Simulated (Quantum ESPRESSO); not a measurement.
# GaAs (Pmm2) in Quantum ESPRESSO: further runs

The runs below take GaAs through single point, equation of state, with LDA.

Everything below comes from runs of Quantum ESPRESSO 7.5. Logs are shortened: lines on timing, memory, paths and dates and some standing lists are left out, and cuts for length are marked.

### Step 1. Starting point

Symmetry: Pmm2, No. 25, orthorhombic system. The conventional cell has a = 2.675 Å, b = 5.269 Å, c = 2.822 Å, α = 90.00°, β = 90.00°, γ = 90.00°. Around As (site symmetry mm2) lie 4 As at 2.68 to 2.82 Å and 2 Ga at 2.82 Å. Around Ga (site symmetry mm2) lie 4 Ga at 2.68 to 2.82 Å and 2 As at 2.82 Å.

Measurements of this composition are mostly on another form, of space group No. 216.

### Step 2. Single point, LDA, 18.70 Å³/atom

pw.in

```
&CONTROL
  calculation = 'scf'
  prefix = 'pwscf'
  outdir = './tmp'
  pseudo_dir = './pseudo'
  tstress = .true.
  disk_io = 'nowf'
/
&SYSTEM
  ibrav = 0
  nat = 2
  ntyp = 2
  ecutwfc = 56
  ecutrho = 448
  nbnd = 19
  occupations = 'smearing'
  smearing = 'fd'
  degauss = 0.00367493
/
&ELECTRONS
  conv_thr = 4d-10
  electron_maxstep = 120
  mixing_beta = 0.5
/
ATOMIC_SPECIES
As    74.9216 as_lda_v1.uspp.F.UPF
Ga    69.7230 ga_lda_v1.4.uspp.F.UPF
CELL_PARAMETERS angstrom
   2.6204545547    0.0000000000    0.0000000000
   0.0000000000    5.1619074490    0.0000000000
   0.0000000000    0.0000000000    2.7644899574
ATOMIC_POSITIONS crystal
As     0.0000000000    0.0000000000    0.0006130000
Ga     0.0000000000    0.5000000000    0.6493870000
K_POINTS automatic
10 5 9 0 0 0
```

Potentials or basis: GBRV 1.5 LDA.

Started as:

```
OMP_NUM_THREADS=1 mpirun -n 2 pw.x -nk 2 -in pw.in > pw.out
```

pw.out:

```text
This program is part of the open-source Quantum ESPRESSO suite
     for quantum simulation of materials; please cite
[... 13 lines left out ...]
     --------------------
     sticks:   dense  smooth     PW     G-vecs:    dense   smooth      PW
     Sum        1713     865    269                40427    14281    2481

     Using Slab Decomposition

     bravais-lattice index     =            0
     lattice parameter (alat)  =       4.9519  a.u.
     unit-cell volume          =     252.3472 (a.u.)^3
     number of atoms/cell      =            2
     number of atomic types    =            2
     number of electrons       =        24.00
     number of Kohn-Sham states=           19
     kinetic-energy cutoff     =      56.0000  Ry
     charge density cutoff     =     448.0000  Ry
     scf convergence threshold =      4.0E-10
     mixing beta               =       0.5000
     number of iterations used =            8  plain     mixing
     Exchange-correlation=  SLA  PZ   NOGX NOGC
                           (   1   1   0   0   0   0   0)

     celldm(1)=   4.951941  celldm(2)=   0.000000  celldm(3)=   0.000000
     celldm(4)=   0.000000  celldm(5)=   0.000000  celldm(6)=   0.000000

     crystal axes: (cart. coord. in units of alat)
               a(1) = (   1.000000   0.000000   0.000000 )
               a(2) = (   0.000000   1.969852   0.000000 )
               a(3) = (   0.000000   0.000000   1.054966 )

     reciprocal axes: (cart. coord. in units 2 pi/alat)
               b(1) = (  1.000000  0.000000  0.000000 )
               b(2) = (  0.000000  0.507652  0.000000 )
               b(3) = (  0.000000  0.000000  0.947898 )

     PseudoPot. # 1 for As read from file:
     as_lda_v1.uspp.F.UPF
     Pseudo is Ultrasoft + core correction, Zval =  5.0
     Generated by new atomic code, or converted to UPF format
     Using radial grid of  875 points,  6 beta functions with:
                l(1) =   0
                l(2) =   0
                l(3) =   1
                l(4) =   1
                l(5) =   2
                l(6) =   2
     Q(r) pseudized with  8 coefficients,  rinner =    1.300   1.300   1.300
                                                       1.300   1.300

     PseudoPot. # 2 for Ga read from file:
     ga_lda_v1.4.uspp.F.UPF
     Pseudo is Ultrasoft + core correction, Zval = 19.0
     Generated by new atomic code, or converted to UPF format
     Using radial grid of  871 points,  6 beta functions with:
                l(1) =   0
                l(2) =   0
                l(3) =   1
                l(4) =   1
                l(5) =   2
                l(6) =   2
     Q(r) pseudized with  8 coefficients,  rinner =    1.250   1.250   1.250
                                                       1.250   1.250

     atomic species   valence    mass     pseudopotential
     As                5.00    74.92160     As( 1.00)
     Ga               19.00    69.72300     Ga( 1.00)

      4 Sym. Ops. (no inversion) found

   Cartesian axes

     site n.     atom                  positions (alat units)
         1        As     tau(   1) = (   0.0000000   0.0000000   0.0006467  )
         2        Ga     tau(   2) = (   0.0000000   0.9849260   0.6850811  )

     number of k points=    90  Fermi-Dirac smearing, width (Ry)=  0.0037
                       cart. coord. in units 2pi/alat
        k(    1) = (   0.0000000   0.0000000   0.0000000), wk =   0.0044444
        k(    2) = (   0.0000000   0.0000000   0.1053220), wk =   0.0088889
        k(    3) = (   0.0000000   0.0000000   0.2106440), wk =   0.0088889
        k(    4) = (   0.0000000   0.0000000   0.3159660), wk =   0.0088889
        k(    5) = (   0.0000000   0.0000000   0.4212880), wk =   0.0088889
        k(    6) = (   0.0000000   0.1015305   0.0000000), wk =   0.0088889
[... 82 lines left out ...]
        k(   89) = (  -0.5000000   0.2030609   0.3159660), wk =   0.0177778
        k(   90) = (  -0.5000000   0.2030609   0.4212880), wk =   0.0177778

     Dense  grid:    40427 G-vectors     FFT dimensions: (  36,  72,  36)

     Smooth grid:    14281 G-vectors     FFT dimensions: (  24,  48,  25)

     Initial potential from superposition of free atoms

     starting charge      22.9998, renormalised to      24.0000
     Starting wfcs are   16 randomized atomic wfcs +    3 random wfcs

     Self-consistent Calculation

     iteration #  1     ecut=    56.00 Ry     beta= 0.50
     Davidson diagonalization with overlap
     ethr =  1.00E-02,  avg # of iterations =  5.8

     total energy              =    -451.65213389 Ry
     estimated scf accuracy    <       6.10119276 Ry

     iteration #  2     ecut=    56.00 Ry     beta= 0.50
     Davidson diagonalization with overlap
     ethr =  1.00E-02,  avg # of iterations =  2.1

     total energy              =    -454.09643918 Ry
     estimated scf accuracy    <       4.02518027 Ry

     iteration #  3     ecut=    56.00 Ry     beta= 0.50
     Davidson diagonalization with overlap
     ethr =  1.00E-02,  avg # of iterations =  2.0

     total energy              =    -454.74570652 Ry
     estimated scf accuracy    <       0.30010493 Ry

     iteration #  4     ecut=    56.00 Ry     beta= 0.50
     Davidson diagonalization with overlap
     ethr =  1.25E-03,  avg # of iterations =  1.1

     total energy              =    -454.75680591 Ry
     estimated scf accuracy    <       0.04657508 Ry

     iteration #  5     ecut=    56.00 Ry     beta= 0.50
     Davidson diagonalization with overlap
     ethr =  1.94E-04,  avg # of iterations =  2.6

     total energy              =    -454.76968233 Ry
     estimated scf accuracy    <       0.00105905 Ry

     iteration #  6     ecut=    56.00 Ry     beta= 0.50
     Davidson diagonalization with overlap
     ethr =  4.41E-06,  avg # of iterations =  5.2

     total energy              =    -454.76974277 Ry
     estimated scf accuracy    <       0.00012452 Ry

     iteration #  7     ecut=    56.00 Ry     beta= 0.50
     Davidson diagonalization with overlap
     ethr =  5.19E-07,  avg # of iterations =  3.3

     total energy              =    -454.76979250 Ry
     estimated scf accuracy    <       0.00000788 Ry

     iteration #  8     ecut=    56.00 Ry     beta= 0.50
     Davidson diagonalization with overlap
     ethr =  3.28E-08,  avg # of iterations =  3.8

     total energy              =    -454.76979682 Ry
     estimated scf accuracy    <       0.00000041 Ry

     iteration #  9     ecut=    56.00 Ry     beta= 0.50
     Davidson diagonalization with overlap
     ethr =  1.73E-09,  avg # of iterations =  4.0

     total energy              =    -454.76979702 Ry
     estimated scf accuracy    <       0.00000006 Ry

     iteration # 10     ecut=    56.00 Ry     beta= 0.50
     Davidson diagonalization with overlap
     ethr =  2.32E-10,  avg # of iterations =  2.7

     total energy              =    -454.76979704 Ry
     estimated scf accuracy    <       0.00000002 Ry

     iteration # 11     ecut=    56.00 Ry     beta= 0.50
     Davidson diagonalization with overlap
     ethr =  7.86E-11,  avg # of iterations =  2.2

     total energy              =    -454.76979704 Ry
     estimated scf accuracy    <          5.9E-10 Ry

     iteration # 12     ecut=    56.00 Ry     beta= 0.50
     Davidson diagonalization with overlap
     ethr =  2.45E-12,  avg # of iterations =  5.1

     End of self-consistent calculation

          k = 0.0000 0.0000 0.0000 (  1777 PWs)   bands (ev):

   -84.3195 -84.3182 -84.2876  -5.4837  -5.3685  -5.0475  -4.9764  -4.9160
    -4.4637   1.7870   3.8868  13.7727  15.6408  17.0438  17.7438  20.0721
    21.3360  21.9419  22.4798

          k = 0.0000 0.0000 0.1053 (  1785 PWs)   bands (ev):

   -84.3202 -84.3182 -84.2875  -5.4650  -5.3286  -5.0717  -4.9748  -4.9295
    -4.2544   2.0017   4.1327  11.5204  15.8287  16.7907  17.1306  20.4646
    21.8548  22.0150  22.1697

          k = 0.0000 0.0000 0.2106 (  1784 PWs)   bands (ev):

   -84.3219 -84.3181 -84.2874  -5.4296  -5.2292  -5.1315  -4.9708  -4.9635
    -3.6233   2.6328   4.8506   8.3408  13.9489  15.4032  16.3573  20.7538
    21.3172  22.8006  23.3433

          k = 0.0000 0.0000 0.3160 (  1768 PWs)   bands (ev):

   -84.3239 -84.3179 -84.2873  -5.4014  -5.1970  -5.1170  -5.0017  -4.9663
    -2.6282   3.4538   5.8381   5.9659  10.8747  13.1106  17.0926  21.2923
    22.3034  23.5986  24.3986

          k = 0.0000 0.0000 0.4213 (  1774 PWs)   bands (ev):

   -84.3252 -84.3178 -84.2872  -5.3866  -5.2386  -5.0445  -5.0265  -4.9633
    -1.5895   2.8960   6.0037   7.1790   8.2944  11.1670  17.7035  22.4136
    23.3473  23.9984  25.7569

          k = 0.0000 0.1015 0.0000 (  1793 PWs)   bands (ev):

   -84.3195 -84.3182 -84.2876  -5.4796  -5.3434  -5.0497  -4.9766  -4.9160
    -4.3956   0.7734   5.4529  13.7803  14.8739  15.7077  17.9087  20.0723
    21.1215  21.4962  22.6317

          k = 0.0000 0.1015 0.1053 (  1783 PWs)   bands (ev):

   -84.3202 -84.3182 -84.2875  -5.4612  -5.3087  -5.0777  -4.9750  -4.9295
    -4.1771   1.0047   5.6727  11.5901  14.8077  15.8927  16.8439  20.6876
    21.3139  21.7340  22.8796

          k = 0.0000 0.1015 0.2106 (  1785 PWs)   bands (ev):

   -84.3219 -84.3181 -84.2874  -5.4269  -5.2184  -5.1390  -4.9709  -4.9634
    -3.5361   1.6957   6.2537   8.4893  12.9634  15.4143  16.4127  19.3374
    21.8153  22.4089  25.6385

          k = 0.0000 0.1015 0.3160 (  1773 PWs)   bands (ev):

   -84.3239 -84.3179 -84.2873  -5.3999  -5.2086  -5.1065  -5.0017  -4.9664
    -2.5418   2.7785   5.4333   7.5780  10.0921  14.1436  17.1327  18.7709
    22.7899  23.3493  24.8668

          k = 0.0000 0.1015 0.4213 (  1776 PWs)   bands (ev):

   -84.3252 -84.3178 -84.2872  -5.3857  -5.2484  -5.0373  -5.0265  -4.9634
    -1.5151   3.0362   4.8514   7.1715   9.1456  12.3873  17.7264  19.6685
    22.6049  24.0292  24.1968

          k = 0.0000 0.2031 0.0000 (  1790 PWs)   bands (ev):

   -84.3195 -84.3182 -84.2876  -5.4756  -5.3035  -5.0535  -4.9768  -4.9160
    -4.2592  -0.1773   8.1061  11.5142  13.9098  15.8247  18.3859  19.2259
    20.9081  21.2917  21.8424

          k = 0.0000 0.2031 0.1053 (  1782 PWs)   bands (ev):

   -84.3202 -84.3182 -84.2875  -5.4569  -5.2755  -5.0885  -4.9752  -4.9295
    -4.0276   0.0615   8.2806  11.3224  12.1630  16.0044  16.0537  20.8273
    21.1586  21.9205  24.0669
[... 423 lines left out ...]
   -84.3210 -84.3171 -84.3000  -5.2196  -5.2023  -5.1561  -5.0955  -4.9094
     0.2160   4.1931   6.1408   8.2963  10.0009  11.6038  14.9699  17.1047
    17.7252  18.9504  20.6748

          k =-0.5000 0.1015 0.3160 (  1796 PWs)   bands (ev):

   -84.3230 -84.3170 -84.2998  -5.2759  -5.2073  -5.1526  -5.0715  -4.8389
     1.2367   5.0582   7.2327   8.6753   9.1596  11.1110  14.3397  14.6661
    16.4897  17.6968  18.0643

          k =-0.5000 0.1015 0.4213 (  1800 PWs)   bands (ev):

   -84.3242 -84.3169 -84.2997  -5.3227  -5.1993  -5.1889  -5.0340  -4.7763
     2.3483   5.8422   6.5834   8.7702   9.7473  11.2375  12.9232  13.7049
    15.7094  16.1053  18.0251

          k =-0.5000 0.2031 0.0000 (  1786 PWs)   bands (ev):

   -84.3186 -84.3173 -84.3002  -5.2931  -5.2381  -5.1083  -5.0237  -4.9454
    -0.5718   3.6461   4.3230   6.6964  11.8509  15.3194  16.5499  16.5648
    19.6552  22.3406  23.5006

          k =-0.5000 0.2031 0.1053 (  1786 PWs)   bands (ev):

   -84.3193 -84.3173 -84.3001  -5.2504  -5.2335  -5.1353  -5.0453  -4.9354
    -0.3473   3.8435   4.5460   6.9401  12.0230  14.5682  15.7012  16.7055
    19.5781  20.1358  21.6716

          k =-0.5000 0.2031 0.2106 (  1782 PWs)   bands (ev):

   -84.3210 -84.3172 -84.3000  -5.2219  -5.2020  -5.1514  -5.0983  -4.9014
     0.3128   4.4068   5.2209   7.6415  11.5261  12.5966  15.8949  16.7071
    17.1813  18.0729  19.8826

          k =-0.5000 0.2031 0.3160 (  1782 PWs)   bands (ev):

   -84.3230 -84.3170 -84.2998  -5.2755  -5.2089  -5.1563  -5.0652  -4.8368
     1.3466   5.2162   6.3501   8.6868   8.7988  12.4420  14.5690  14.8012
    16.5671  17.2045  19.3275

          k =-0.5000 0.2031 0.4213 (  1788 PWs)   bands (ev):

   -84.3242 -84.3169 -84.2997  -5.3222  -5.2004  -5.1929  -5.0280  -4.7759
     2.4604   5.9266   6.7702   7.8417   9.6932  10.5251  13.3237  14.7957
    14.9297  17.6049  20.4833

     the Fermi energy is     9.7083 ev

!    total energy              =    -454.76979705 Ry
     estimated scf accuracy    <          1.6E-12 Ry
     smearing contrib. (-TS)   =      -0.00062996 Ry
     internal energy E=F+TS    =    -454.76916709 Ry

     The total energy is F=E-TS. E is the sum of the following terms:
     one-electron contribution =    -409.75623093 Ry
     hartree contribution      =     214.75040337 Ry
     xc contribution           =     -78.82936763 Ry
     ewald contribution        =    -180.93397190 Ry

     convergence has been achieved in  12 iterations

     Computing stress (Cartesian axis) and pressure

          total   stress  (Ry/bohr**3)                   (kbar)     P=      -12.26
  -0.00019205   0.00000000   0.00000000          -28.25        0.00        0.00
   0.00000000  -0.00002886   0.00000000            0.00       -4.24        0.00
   0.00000000   0.00000000  -0.00002904            0.00        0.00       -4.27

=------------------------------------------------------------------------------=
   JOB DONE.
=------------------------------------------------------------------------------=
```

It took 27 s on 2 MPI ranks of Intel Xeon Platinum 8488C (Sapphire Rapids), shared host; peak memory 0.3 GiB.

Results:

```
Free energy            : -6187.4583 eV
Pressure               : -1.2 GPa
Band gap on the k mesh : none (metal or under the smearing width)
```

### Step 3. Single point, LDA, 19.09 Å³/atom

Edit pw.in of step 2 so:

```diff
@@ -28,5 +28,5 @@
 CELL_PARAMETERS angstrom
-   2.6204545547    0.0000000000    0.0000000000
-   0.0000000000    5.1619074490    0.0000000000
-   0.0000000000    0.0000000000    2.7644899574
+   2.6389090681    0.0000000000    0.0000000000
+   0.0000000000    5.1982601076    0.0000000000
+   0.0000000000    0.0000000000    2.7839588380
 ATOMIC_POSITIONS crystal
```

Potentials or basis: GBRV 1.5 LDA.

Started as:

```
OMP_NUM_THREADS=1 mpirun -n 2 pw.x -nk 2 -in pw.in > pw.out
```

Run time: 27 s. Hardware: 2 MPI ranks of Intel Xeon Platinum 8488C (Sapphire Rapids), shared host; peak memory 0.3 GiB.

It converged, with:

* Free energy: -6187.4490 eV
* Pressure: -2.6 GPa
* Band gap on the k mesh: none (metal or under the smearing width)

### Step 4. Single point, LDA, 19.49 Å³/atom

Edit pw.in of step 3 so:

```diff
@@ -28,5 +28,5 @@
 CELL_PARAMETERS angstrom
-   2.6389090681    0.0000000000    0.0000000000
-   0.0000000000    5.1982601076    0.0000000000
-   0.0000000000    0.0000000000    2.7839588380
+   2.6571090161    0.0000000000    0.0000000000
+   0.0000000000    5.2341113102    0.0000000000
+   0.0000000000    0.0000000000    2.8031591608
 ATOMIC_POSITIONS crystal
```

Started as:

```
OMP_NUM_THREADS=1 mpirun -n 2 pw.x -nk 2 -in pw.in > pw.out
```

Wall time 26 s (2 MPI ranks of Intel Xeon Platinum 8488C (Sapphire Rapids), shared host); peak memory 0.3 GiB.

It converged, with:

```yaml
Free_energy: -6187.4330 eV
Pressure: -4.0 GPa
Band_gap_on_the_k_mesh: none (metal or under the smearing width)
```

### Step 5. Single point, LDA, 19.89 Å³/atom

Edit pw.in of step 4 so:

```diff
@@ -28,5 +28,5 @@
 CELL_PARAMETERS angstrom
-   2.6571090161    0.0000000000    0.0000000000
-   0.0000000000    5.2341113102    0.0000000000
-   0.0000000000    0.0000000000    2.8031591608
+   2.6750630000    0.0000000000    0.0000000000
+   0.0000000000    5.2694780000    0.0000000000
+   0.0000000000    0.0000000000    2.8221000000
 ATOMIC_POSITIONS crystal
```

Started as:

```
OMP_NUM_THREADS=1 mpirun -n 2 pw.x -nk 2 -in pw.in > pw.out
```

Wall time 22 s (2 MPI ranks of Intel Xeon Platinum 8488C (Sapphire Rapids), shared host); peak memory 0.32 GiB.

It converged, with:

```
Free energy            : -6187.4111 eV
Pressure               : -5.1 GPa
Band gap on the k mesh : none (metal or under the smearing width)
```

### Step 6. Single point, LDA, 20.29 Å³/atom

Edit pw.in of step 5 so:

```diff
@@ -28,5 +28,5 @@
 CELL_PARAMETERS angstrom
-   2.6750630000    0.0000000000    0.0000000000
-   0.0000000000    5.2694780000    0.0000000000
-   0.0000000000    0.0000000000    2.8221000000
+   2.6927791653    0.0000000000    0.0000000000
+   0.0000000000    5.3043762223    0.0000000000
+   0.0000000000    0.0000000000    2.8407899486
 ATOMIC_POSITIONS crystal
```

Potentials or basis: GBRV 1.5 LDA.

Started as:

```
OMP_NUM_THREADS=1 mpirun -n 2 pw.x -nk 2 -in pw.in > pw.out
```

Run time: 24 s. Hardware: 2 MPI ranks of Intel Xeon Platinum 8488C (Sapphire Rapids), shared host; peak memory 0.32 GiB.

Results (log left out):

```yaml
Free_energy: -6187.3838 eV
Pressure: -6.0 GPa
Band_gap_on_the_k_mesh: none (metal or under the smearing width)
```

### Step 7. Single point, LDA, 20.69 Å³/atom

Edit pw.in of step 6 so:

```diff
@@ -28,5 +28,5 @@
 CELL_PARAMETERS angstrom
-   2.6927791653    0.0000000000    0.0000000000
-   0.0000000000    5.3043762223    0.0000000000
-   0.0000000000    0.0000000000    2.8407899486
+   2.7102652343    0.0000000000    0.0000000000
+   0.0000000000    5.3388211889    0.0000000000
+   0.0000000000    0.0000000000    2.8592371535
 ATOMIC_POSITIONS crystal
```

Started as:

```
OMP_NUM_THREADS=1 mpirun -n 2 pw.x -nk 2 -in pw.in > pw.out
```

It took 25 s on 2 MPI ranks of Intel Xeon Platinum 8488C (Sapphire Rapids), shared host; peak memory 0.32 GiB.

It converged, with:

```
Free energy            : -6187.3518 eV
Pressure               : -6.9 GPa
Band gap on the k mesh : none (metal or under the smearing width)
```

### Step 8. Single point, LDA, 21.08 Å³/atom

Edit pw.in of step 7 so:

```diff
@@ -28,5 +28,5 @@
 CELL_PARAMETERS angstrom
-   2.7102652343    0.0000000000    0.0000000000
-   0.0000000000    5.3388211889    0.0000000000
-   0.0000000000    0.0000000000    2.8592371535
+   2.7275285356    0.0000000000    0.0000000000
+   0.0000000000    5.3728273363    0.0000000000
+   0.0000000000    0.0000000000    2.8774493462
 ATOMIC_POSITIONS crystal
```

Started as:

```
OMP_NUM_THREADS=1 mpirun -n 2 pw.x -nk 2 -in pw.in > pw.out
```

Wall time 26 s (2 MPI ranks of Intel Xeon Platinum 8488C (Sapphire Rapids), shared host); peak memory 0.32 GiB.

The run converged. Its results:

```yaml
Free_energy: -6187.3156 eV
Pressure: -7.7 GPa
Band_gap_on_the_k_mesh: none (metal or under the smearing width)
```

### Step 9. Equation of state, LDA

Potentials or basis: GBRV 1.5 LDA.

No new run: the results of the series are fitted here.

Results:

- Equilibrium volume: 18.41 Å³/atom (rough: see the caveat)
- Bulk modulus at fixed shape and positions: 76 GPa (rough)

Energy against volume, from the lowest point:
```tsv
volume (Å³/atom)	energy (meV/atom)
18.697	0.00
19.095	4.64
19.493	12.63
19.890	23.60
20.288	37.24
20.686	53.24
21.084	71.33
```

Caveat: the minimum lies near or beyond the end of the volumes run; the cell was scaled at fixed shape and fractional positions, which overstates the stiffness of a crystal with free parameters, most of all of layers and chains.

### Step 10. The reference run

An earlier run on the cell as given: functional PBE; potentials or basis SSSP 1.3 efficiency PBE; cutoff 952 eV; density cutoff 7619 eV; k mesh 10 × 5 × 9; occupations fermi-dirac, width 0.05 eV; no spin polarisation.

* Pressure: -0.1 GPa
* Largest force: 0.061 eV/Å
* Band gap on the k mesh: none (metal or under the smearing width)
